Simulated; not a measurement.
# Ir (fcc type): how the settings move a single-point run

How sensitive is a single-point run of Ir (fcc type) to its settings? A reference run comes first, then one run with altered input.

Computed with an electronic-structure code (reference: DFT, PBEsol, all-electron LAPW, scalar-relativistic, unless a step's input says otherwise).

1 further run of the same task is left out (set aside as unsound or not needed). Runs told in other sessions of the task aren't counted.

**1. The system as given**

It takes space group Fm-3m (No. 225, cubic). The conventional cell has a = 3.081 Å, b = 3.081 Å, c = 3.081 Å, α = 90.00°, β = 90.00°, γ = 90.00°. Ir (site symmetry m-3m) has 12 Ir at 2.18 Å in its first shell of neighbours.

As a file:

```
CELL_PARAMETERS angstrom
0.00000 1.54061 1.54061
1.54061 0.00000 1.54061
1.54061 1.54061 0.00000
ATOMIC_POSITIONS crystal
Ir 0.00000 0.00000 0.00000
```

**2. Reference**

The input, input.yaml:

```yaml
crystal:
  lattice:
    - [0.0, 1.5406076676, 1.5406076676]
    - [1.5406076676, 0.0, 1.5406076676]
    - [1.5406076676, 1.5406076676, 0.0]
  atoms:
    - { symbol: Ir, position: [0.0, 0.0, 0.0] }
kpoints:
  mp_grid: { grid: [19, 19, 19] }
scf:
  occupations: { method: fermi_dirac, width: 0.1 }
hamiltonian:
  xc: pbesol
  pseudopotentials: { kind: all_electron, lapw: { basis_error: 0.001 } }
output:
  forces: true
  stress: true
  eigenvalues: true
  populations: true
```

Command:

```sh
dft run input.yaml --threads 1 --pin off --max-ram 2048MiB --backend cpu --events-out ev --progress --plain --runs-dir out
```

**3. Variant: occupations.method tetrahedron_uncorrected, width left out**

Changes to input.yaml since step 2:

```diff
@@ -10,3 +10,3 @@
 scf:
-  occupations: { method: fermi_dirac, width: 0.1 }
+  occupations: { method: tetrahedron_uncorrected }
 hamiltonian:
```

**Question.** What will these runs give? Wanted: for each run, ending; energy change; pressure; gap; force.

As calculated:

```csv
run,ending,energy change,pressure (GPa),gap (eV),force (eV/Å),cycles,time
reference,converged,0,1180.9,0.00,0.00,5,30 s
"1: occupations.method tetrahedron_uncorrected, width left out",converged,+94.2 meV/atom (σ→0),1184.8,0.00,0.00,5,28 s
```

Residual by cycle in the longest SCF loop of each run; runs are numbered as in the table. The quantity is the density residual dr2, in eV.

```csv
cycle,reference,run 1
1,0.00637,0.0063
2,0.00336,0.00331
3,5.2e-4,5.1e-4
4,1.3e-6,1.3e-6
5,1.0e-8,9.8e-9
```

Changing the smearing moves the energy by +94.2 meV/atom (σ→0 values), and the pressure goes from 1180.9 to 1184.8 GPa. The structure is not at rest: the sound run finds 1181 GPa, so these are no properties of the relaxed crystal. 

**Sources of the measured values.**

Iridium (fcc metal, Fm-3m): electronic spectra and dielectric response

Iridium is a face-centred cubic metal held together largely by a broad, partly filled 5d band that crosses the Fermi level, so its low-energy optical response joins free-carrier and interband parts. Reflectivity of a sputtered polycrystalline film on oxidised silicon at room temperature, analysed by Kramers–Kronig transformation and Drude–Lorentz fitting, gives a bound-charge dielectric constant at zero frequency of 48 ± 10 [3]. This excludes the Drude term and corresponds to the interband part of a calculated response. Because the crystal is cubic, the film gives the same optical information as a single crystal [3]. The interband absorption peaks include those at 1.0, 1.9, 3.1 and 4.2 eV; they are assigned to transitions from occupied to empty 5d bands with the help of a calculated density of states [3].

Valence-band photoemission on iridium powder places the d-band centre at −3.99 eV relative to the Fermi level [4]. The spectrum samples occupied states only, so a centre taken over the whole d band would lie higher.

The empty 5d states appear at the L₃ edge. The fitted white-line maximum of a powder at room temperature is at 11218.1 ± 0.1 eV [1], while the first derivative for a metal foil gives a threshold of 11215.8 eV [2]. The two mark different points of the edge and need not coincide.

For the metallic component of the 4f₇/₂ and 4f₅/₂ core levels, photoemission gives about 61.0 and 64.0 eV in an anodised Ir(Ni) film on glassy carbon [5], and 60.8 and 63.8 eV in a partly oxidised film grown by atomic layer deposition on NiO/Ni/ZrO₂/n-Si [6]. The spin-orbit splitting is 3.0 eV in both.

Sources

[1] "Spin-Orbit Coupling in Iridium-Based 5d Compounds Probed by X-ray Absorption Spectroscopy" (2012, arXiv:1205.6540)
[2] "Iridium Single Atoms to Nanoparticles: Nurturing the Local Synergy with Cobalt‐Oxide Supported Palladium Nanoparticles for Oxygen Reduction Reaction" (2024, doi:10.1002/advs.202404076)
[3] "Dielectric constants of Ir, Ru, Pt, and IrO2: Contributions from bound charges" (2006, arXiv:cond-mat/0607027)
[4] "Sub-10-nm-sized Au@AuxIr1−x metal-core/alloy-shell nanoparticles as highly durable catalysts for acidic water splitting" (2024, doi:10.1093/nsr/nwae056)
[5] "Oxygen Evolution Reaction at IrO2/Ir(Ni) Film Electrodes Prepared by Galvanic Replacement and Anodization: Effect of Precursor Ni Film Thickness" (2019, doi:10.3390/molecules24112095)
[6] "Atomically dispersed iridium catalysts on silicon photoanode for efficient photoelectrochemical water splitting" (2023, doi:10.1038/s41467-023-36335-0)

Run times: of two timed runs behind this, the shorter took 28 s of wall time and the longer 30 s, on one thread of Arm Neoverse V1. The hosts were shared with other jobs. The program was a development build.
